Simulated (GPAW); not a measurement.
# GaAs (P6_3mc) in GPAW: relaxation of cell and atoms with SCAN

Aim: the relaxation of cell and atoms of GaAs with SCAN.

Everything below comes from runs of GPAW 26.7.0. Logs are shortened: lines on timing, memory, paths and dates and some standing lists are left out, and cuts for length are marked. The log counts tension as positive stress, the text compression.

## 1. Starting point

Symmetry: P6_3mc, No. 186, hexagonal system. The conventional cell has a = 3.994 Å, b = 3.994 Å, c = 6.586 Å, α = 90.00°, β = 90.00°, γ = 120.00°. Around As (site symmetry 3m) lie 4 Ga at 2.45 to 2.46 Å. Ga (site symmetry 3m) has 4 As at 2.45 to 2.46 Å as nearest neighbours.

Measurements of this composition are mostly on another form, of space group No. 216.

## 2. Relaxation of cell and atoms, SCAN

Input file run.py:

```python
from ase.filters import FrechetCellFilter
from ase.io import read, write
from ase.optimize import LBFGS
from gpaw import GPAW, PW

atoms = read('GaAs.cif')

calc = GPAW(mode=PW(600),
            xc='MGGA_X_SCAN+MGGA_C_SCAN',
            kpts={'size': (6, 6, 3), 'gamma': True},
            occupations={'name': 'fermi-dirac', 'width': 0.05},
            nbands=18,
            convergence={'density': 1e-06, 'energy': 1e-06, 'eigenstates': 1e-10},
            maxiter=150,
            txt='gpaw.txt')
atoms.calc = calc
opt = LBFGS(FrechetCellFilter(atoms), trajectory='relax.traj', logfile='-')
done = opt.run(fmax=0.02, steps=60)
calc.write('gs.gpw')
write('result.traj', atoms)
print('Converged:', done)
print('Cell:', atoms.cell.cellpar().round(4))
print('Volume:', round(atoms.get_volume(), 4))
print(atoms.get_scaled_positions().round(5))
```

Input file GaAs.cif:

```cif
data_GaAs
_cell_length_a 3.99359044
_cell_length_b 3.99359044
_cell_length_c 6.58610919
_cell_angle_alpha 90.00000000
_cell_angle_beta 90.00000000
_cell_angle_gamma 120.00000000
_space_group_name_H-M_alt 'P1'
_space_group_name_Hall 'P 1'
_space_group_IT_number 1
loop_
_space_group_symop_operation_xyz
'x,y,z'
loop_
_atom_site_label
_atom_site_type_symbol
_atom_site_symmetry_multiplicity
_atom_site_Wyckoff_symbol
_atom_site_fract_x
_atom_site_fract_y
_atom_site_fract_z
_atom_site_occupancy
As1 As 1 a 0.6666666667 0.3333333333 0.8740159000 1
As2 As 1 a 0.3333333333 0.6666666667 0.3740159000 1
Ga1 Ga 1 a 0.6666666667 0.3333333333 0.4999841000 1
Ga2 Ga 1 a 0.3333333333 0.6666666667 0.9999841000 1
```

Potentials or basis: GPAW PAW data sets (gpaw-data 1.2.1), pw.

Started as:

```bash
$ OMP_NUM_THREADS=1 python run.py
```

gpaw.txt:

```text
__  _  _
 | _ |_)|_||  |
 |__||  | ||/\| - 26.7.0

Input parameters:
  mode=PW(ecut=600.0),
  convergence={'density': 1e-06, 'energy': 1e-06, 'eigenstates': 1e-10},
  kpts=MonkhorstPack(size=(6, 6, 3), gamma=True),
  maxiter=150,
  nbands=18,
  occupations=Occupations(name='fermi-dirac', width=0.05),
  xc=XC(name='MGGA_X_SCAN+MGGA_C_SCAN')

Diagonalizing LCAO Hamiltonian
Converting LCAO to pw mode

        Ga
            As

            Ga
        As

Atoms  # Å, Bohr magnetons
|   | symbol |         x |        y |        z |    initial magnetic moments |
|---|--------|-----------|----------|----------|-----------------------------|
| 0 |     As |  1.996795 | 1.152850 | 5.756364 | ( 0.0000,  0.0000,  0.0000) |
| 1 |     As | -0.000000 | 2.305701 | 2.463310 | ( 0.0000,  0.0000,  0.0000) |
| 2 |     Ga |  1.996795 | 1.152850 | 3.292950 | ( 0.0000,  0.0000,  0.0000) |
| 3 |     Ga | -0.000000 | 2.305701 | 6.586004 | ( 0.0000,  0.0000,  0.0000) |

Unit cell  # Å
| periodic |         x |        y |        z |  lengths |     angles |
|----------|-----------|----------|----------|----------|------------|
|      yes |  3.993590 | 0.000000 | 0.000000 | 3.993590 |  90.000000 |
|      yes | -1.996795 | 3.458551 | 0.000000 | 3.993590 |  90.000000 |
|      yes |  0.000000 | 0.000000 | 6.586109 | 6.586109 | 120.000000 |

Number of symmetries: 6
Symmetry operations  # r_c * U_cc + t_c -> r_c
|   | kind |            matrix            |
|---|------|------------------------------|
| 0 |  σ   |  1, 1, 0,  0,-1, 0,  0, 0, 1 |
| 1 |  E   |  1, 0, 0,  0, 1, 0,  0, 0, 1 |
| 2 |  C3  |  0, 1, 0, -1,-1, 0,  0, 0, 1 |
| 3 |  σ   |  0,-1, 0, -1, 0, 0,  0, 0, 1 |
| 4 |  σ   | -1, 0, 0,  1, 1, 0,  0, 0, 1 |
| 5 |  C3  | -1,-1, 0,  1, 0, 0,  0, 0, 1 |

BZ-sampling:
  Number of BZ points: 108
  Number of IBZ points: 17

  Monkhorst-Pack size: [6, 6, 3]
  Monkhorst-Pack shift: [0.08333333333333333, 0.08333333333333333, 0.0]

K-points  # in reciprocal-cell coordinates
|     |                                coordinates |     weight |
|-----|--------------------------------------------|------------|
|   0 | (  0.00000000,   0.00000000,   0.00000000) | 0.00925926 |
|   1 | (  0.00000000,   0.00000000,   0.33333333) | 0.01851852 |
|   2 | (  0.16666667,   0.00000000,  -0.33333333) | 0.05555556 |
|   3 | (  0.16666667,   0.00000000,   0.00000000) | 0.05555556 |
|   4 | (  0.16666667,   0.00000000,   0.33333333) | 0.05555556 |
|   5 | (  0.33333333,  -0.16666667,   0.00000000) | 0.05555556 |
|   6 | (  0.33333333,  -0.16666667,   0.33333333) | 0.11111111 |
|   7 | (  0.33333333,   0.00000000,  -0.33333333) | 0.05555556 |
|   8 | (  0.33333333,   0.00000000,   0.00000000) | 0.05555556 |
|   9 | (  0.33333333,   0.00000000,   0.33333333) | 0.05555556 |
| ... |                                            |            |
|  16 | (  0.50000000,   0.50000000,   0.33333333) | 0.05555556 |

Plane wave coefficients: 3051
Cutoff: 600.0 eV

Spin-components: 1 (collinear spins)
Bands:           18
Projectors:      20
Spin-degeneracy: 2
Datatype:        complex128
[... 135 lines left out ...]
Eigenvalues  # (at kpt = [0.000, 0.000, 0.000])
| band index |      eig [eV] | occ [0-2] |
|------------|---------------|-----------|
|          0 |        -8.543 |     2.000 |
|          1 |        -6.868 |     2.000 |
|          2 |        -2.211 |     2.000 |
|          3 |         3.394 |     2.000 |
|          4 |         3.394 |     2.000 |
|          5 |         4.505 |     2.000 |
[... 8 lines left out ...]
|         14 |        10.436 |     0.000 |
|         15 |        12.433 |     0.000 |
|        ... |               |           |
|         17 |        13.137 |     0.000 |

Gap: 0.794 eV
Transition (v -> c):
  (s=0, k=0, n=7, [0.00, 0.00, 0.00]) -> (s=0, k=0, n=8, [0.00, 0.00, 0.00])
No difference between direct/indirect transitions

Stress tensor  # eV/Ang^3
|         x |         y |         z |
|-----------|-----------|-----------|
| -0.001866 | -0.000000 |  0.000000 |
| -0.000000 | -0.001866 | -0.000000 |
|  0.000000 | -0.000000 | -0.001227 |

Forces  # eV/Ang
|        x |        y |        z |
|----------|----------|----------|
|  0.00000 |  0.00000 | -0.02443 |  # As   0
|  0.00000 | -0.00000 | -0.02443 |  # As   1
| -0.00000 |  0.00000 |  0.01362 |  # Ga   2
| -0.00000 | -0.00000 |  0.01363 |  # Ga   3

Interpolating wave functions to new cell

        Ga
            As

            Ga
        As

Atoms  # Å, Bohr magnetons
|   | symbol |         x |        y |        z |    initial magnetic moments |
|---|--------|-----------|----------|----------|-----------------------------|
| 0 |     As |  1.997098 | 1.153025 | 5.756589 | ( 0.0000,  0.0000,  0.0000) |
| 1 |     As | -0.000000 | 2.306050 | 2.463206 | ( 0.0000,  0.0000,  0.0000) |
| 2 |     Ga |  1.997098 | 1.153025 | 3.293473 | ( 0.0000,  0.0000,  0.0000) |
| 3 |     Ga | -0.000000 | 2.306050 | 6.586856 | ( 0.0000,  0.0000,  0.0000) |

Unit cell  # Å
| periodic |         x |        y |         z |  lengths |     angles |
|----------|-----------|----------|-----------|----------|------------|
|      yes |  3.994196 | 0.000000 | -0.000000 | 3.994196 |  90.000000 |
|      yes | -1.997098 | 3.459075 |  0.000000 | 3.994196 |  90.000000 |
|      yes | -0.000000 | 0.000000 |  6.586766 | 6.586766 | 120.000000 |

Number of symmetries: 6
Symmetry operations  # r_c * U_cc + t_c -> r_c
|   | kind |            matrix            |
|---|------|------------------------------|
| 0 |  σ   |  1, 1, 0,  0,-1, 0,  0, 0, 1 |
| 1 |  E   |  1, 0, 0,  0, 1, 0,  0, 0, 1 |
| 2 |  C3  |  0, 1, 0, -1,-1, 0,  0, 0, 1 |
| 3 |  σ   |  0,-1, 0, -1, 0, 0,  0, 0, 1 |
| 4 |  σ   | -1, 0, 0,  1, 1, 0,  0, 0, 1 |
| 5 |  C3  | -1,-1, 0,  1, 0, 0,  0, 0, 1 |

BZ-sampling:
  Number of BZ points: 108
  Number of IBZ points: 17

  Monkhorst-Pack size: [6, 6, 3]
  Monkhorst-Pack shift: [0.08333333333333333, 0.08333333333333333, 0.0]

K-points  # in reciprocal-cell coordinates
|     |                                coordinates |     weight |
|-----|--------------------------------------------|------------|
|   0 | (  0.00000000,   0.00000000,   0.00000000) | 0.00925926 |
|   1 | (  0.00000000,   0.00000000,   0.33333333) | 0.01851852 |
|   2 | (  0.16666667,   0.00000000,  -0.33333333) | 0.05555556 |
|   3 | (  0.16666667,   0.00000000,   0.00000000) | 0.05555556 |
|   4 | (  0.16666667,   0.00000000,   0.33333333) | 0.05555556 |
|   5 | (  0.33333333,  -0.16666667,   0.00000000) | 0.05555556 |
|   6 | (  0.33333333,  -0.16666667,   0.33333333) | 0.11111111 |
|   7 | (  0.33333333,   0.00000000,  -0.33333333) | 0.05555556 |
|   8 | (  0.33333333,   0.00000000,   0.00000000) | 0.05555556 |
|   9 | (  0.33333333,   0.00000000,   0.33333333) | 0.05555556 |
| ... |                                            |            |
|  16 | (  0.50000000,   0.50000000,   0.33333333) | 0.05555556 |

Plane wave coefficients: 3051
Cutoff: 600.0 eV

Spin-components: 1 (collinear spins)
Bands:           18
Projectors:      20
Spin-degeneracy: 2
Datatype:        complex128
[... 137 lines left out ...]
Eigenvalues  # (at kpt = [0.000, 0.000, 0.000])
| band index |      eig [eV] | occ [0-2] |
|------------|---------------|-----------|
|          0 |        -8.544 |     2.000 |
|          1 |        -6.869 |     2.000 |
|          2 |        -2.215 |     2.000 |
|          3 |         3.391 |     2.000 |
|          4 |         3.391 |     2.000 |
|          5 |         4.499 |     2.000 |
[... 8 lines left out ...]
|         14 |        10.432 |     0.000 |
|         15 |        12.427 |     0.000 |
|        ... |               |           |
|         17 |        13.132 |     0.000 |

Gap: 0.789 eV
Transition (v -> c):
  (s=0, k=0, n=7, [0.00, 0.00, 0.00]) -> (s=0, k=0, n=8, [0.00, 0.00, 0.00])
No difference between direct/indirect transitions

Stress tensor  # eV/Ang^3
|         x |         y |         z |
|-----------|-----------|-----------|
| -0.001601 |  0.000000 | -0.000000 |
|  0.000000 | -0.001601 |  0.000000 |
| -0.000000 |  0.000000 | -0.001168 |

Forces  # eV/Ang
|        x |        y |        z |
|----------|----------|----------|
|  0.00000 |  0.00000 | -0.01856 |  # As   0
|  0.00000 |  0.00000 | -0.01856 |  # As   1
|  0.00000 |  0.00000 |  0.00758 |  # Ga   2
| -0.00000 | -0.00000 |  0.00758 |  # Ga   3

Interpolating wave functions to new cell

        Ga
            As

            Ga
        As

Atoms  # Å, Bohr magnetons
|   | symbol |         x |        y |        z |    initial magnetic moments |
|---|--------|-----------|----------|----------|-----------------------------|
| 0 |     As |  1.998731 | 1.153968 | 5.758327 | ( 0.0000,  0.0000,  0.0000) |
| 1 |     As | -0.000000 | 2.307936 | 2.462989 | ( 0.0000,  0.0000,  0.0000) |
| 2 |     Ga |  1.998731 | 1.153968 | 3.296128 | ( 0.0000,  0.0000,  0.0000) |
| 3 |     Ga | -0.000000 | 2.307936 | 6.591466 | ( 0.0000,  0.0000,  0.0000) |

Unit cell  # Å
| periodic |         x |         y |         z |  lengths |     angles |
|----------|-----------|-----------|-----------|----------|------------|
|      yes |  3.997462 | -0.000000 |  0.000000 | 3.997462 |  90.000000 |
|      yes | -1.998731 |  3.461904 | -0.000000 | 3.997462 |  90.000000 |
|      yes |  0.000000 | -0.000000 |  6.590675 | 6.590675 | 120.000000 |

Number of symmetries: 6
Symmetry operations  # r_c * U_cc + t_c -> r_c
|   | kind |            matrix            |
|---|------|------------------------------|
| 0 |  σ   |  1, 1, 0,  0,-1, 0,  0, 0, 1 |
| 1 |  E   |  1, 0, 0,  0, 1, 0,  0, 0, 1 |
| 2 |  C3  |  0, 1, 0, -1,-1, 0,  0, 0, 1 |
| 3 |  σ   |  0,-1, 0, -1, 0, 0,  0, 0, 1 |
| 4 |  σ   | -1, 0, 0,  1, 1, 0,  0, 0, 1 |
| 5 |  C3  | -1,-1, 0,  1, 0, 0,  0, 0, 1 |

BZ-sampling:
  Number of BZ points: 108
  Number of IBZ points: 17

  Monkhorst-Pack size: [6, 6, 3]
  Monkhorst-Pack shift: [0.08333333333333333, 0.08333333333333333, 0.0]

K-points  # in reciprocal-cell coordinates
|     |                                coordinates |     weight |
|-----|--------------------------------------------|------------|
|   0 | (  0.00000000,   0.00000000,   0.00000000) | 0.00925926 |
|   1 | (  0.00000000,   0.00000000,   0.33333333) | 0.01851852 |
|   2 | (  0.16666667,   0.00000000,  -0.33333333) | 0.05555556 |
|   3 | (  0.16666667,   0.00000000,   0.00000000) | 0.05555556 |
|   4 | (  0.16666667,   0.00000000,   0.33333333) | 0.05555556 |
|   5 | (  0.33333333,  -0.16666667,   0.00000000) | 0.05555556 |
|   6 | (  0.33333333,  -0.16666667,   0.33333333) | 0.11111111 |
|   7 | (  0.33333333,   0.00000000,  -0.33333333) | 0.05555556 |
|   8 | (  0.33333333,   0.00000000,   0.00000000) | 0.05555556 |
|   9 | (  0.33333333,   0.00000000,   0.33333333) | 0.05555556 |
| ... |                                            |            |
|  16 | (  0.50000000,   0.50000000,   0.33333333) | 0.05555556 |

Plane wave coefficients: 3058
Cutoff: 600.0 eV

Spin-components: 1 (collinear spins)
Bands:           18
Projectors:      20
Spin-degeneracy: 2
Datatype:        complex128
[... 137 lines left out ...]
Eigenvalues  # (at kpt = [0.000, 0.000, 0.000])
| band index |      eig [eV] | occ [0-2] |
|------------|---------------|-----------|
|          0 |        -8.551 |     2.000 |
|          1 |        -6.878 |     2.000 |
|          2 |        -2.236 |     2.000 |
|          3 |         3.372 |     2.000 |
|          4 |         3.372 |     2.000 |
|          5 |         4.467 |     2.000 |
[... 8 lines left out ...]
|         14 |        10.408 |     0.000 |
|         15 |        12.396 |     0.000 |
|        ... |               |           |
|         17 |        13.102 |     0.000 |

Gap: 0.767 eV
Transition (v -> c):
  (s=0, k=0, n=7, [0.00, 0.00, 0.00]) -> (s=0, k=0, n=8, [0.00, 0.00, 0.00])
No difference between direct/indirect transitions

Stress tensor  # eV/Ang^3
|         x |         y |         z |
|-----------|-----------|-----------|
| -0.000233 |  0.000000 | -0.000000 |
| -0.000000 | -0.000233 | -0.000000 |
| -0.000000 | -0.000000 | -0.000690 |

Forces  # eV/Ang
|        x |        y |        z |
|----------|----------|----------|
|  0.00000 |  0.00000 |  0.00722 |  # As   0
| -0.00000 |  0.00000 |  0.00722 |  # As   1
|  0.00000 |  0.00000 | -0.01907 |  # Ga   2
|  0.00000 | -0.00000 | -0.01906 |  # Ga   3

# Writing to gs.gpw (mode='')
```

Run time: 4.6 min. Hardware: 1 thread of Arm Neoverse V1, shared host; peak memory 0.44 GiB.

Results:

* Free energy: -69.2199 eV
* Relaxed volume: 22.80 Å³/atom
* Relaxed cell: a = 3.997 Å, b = 3.997 Å, c = 6.591 Å, α = 90.00°, β = 90.00°, γ = 120.00°
* Space group after relaxing (to 0.05 Å): P6_3mc (No. 186)
* Energy gained by relaxing: 0.1 meV/atom
* Ionic steps: 3
* Pressure after relaxing: 0.1 GPa
* Largest force after relaxing: 0.019 eV/Å
* Band gap on the k mesh: 0.77 eV, direct

Forces in eV/Å, atoms in the order of the input:
```
As   0.000  0.000  0.007
As   0.000  0.000  0.007
Ga   0.000  0.000 -0.019
Ga   0.000  0.000 -0.019
```

The path:
```
step  energy change (eV)  largest force (eV/Å)  pressure (GPa)  volume (Å³)
   1              0.0000                0.0244            0.26        90.97
   2             -0.0001                0.0186            0.23        91.00
   3             -0.0003                0.0191            0.06        91.21
```

Final structure:
```
As Ga
1.0
     3.99746    0.00000    0.00000
    -1.99873    3.46190    0.00000
     0.00000    0.00000    6.59067
As Ga
2 2
Direct
  0.66667 0.33333 0.87371
  0.33333 0.66667 0.37371
  0.66667 0.33333 0.50012
  0.33333 0.66667 0.00012
```

Levels at points of the mesh, in eV from the valence-band top:
```tsv
k point	band 4	band 5	band 6	band 7	band 8	band 9	band 10	band 11	band 12	band 13
(0.00, 0.00, 0.00)	-1.30	-1.30	-0.21	0.00	0.00	0.77	0.98	3.72	3.72	4.12
(0.50, 0.50, 0.00)	-6.02	-4.22	-2.81	-2.49	-1.27	1.55	2.60	4.04	4.84	5.87
```

Caveat: the real-space grid changes only in steps as the cell moves; the PAW data sets were made with another functional, which shifts forces and pressure a little.
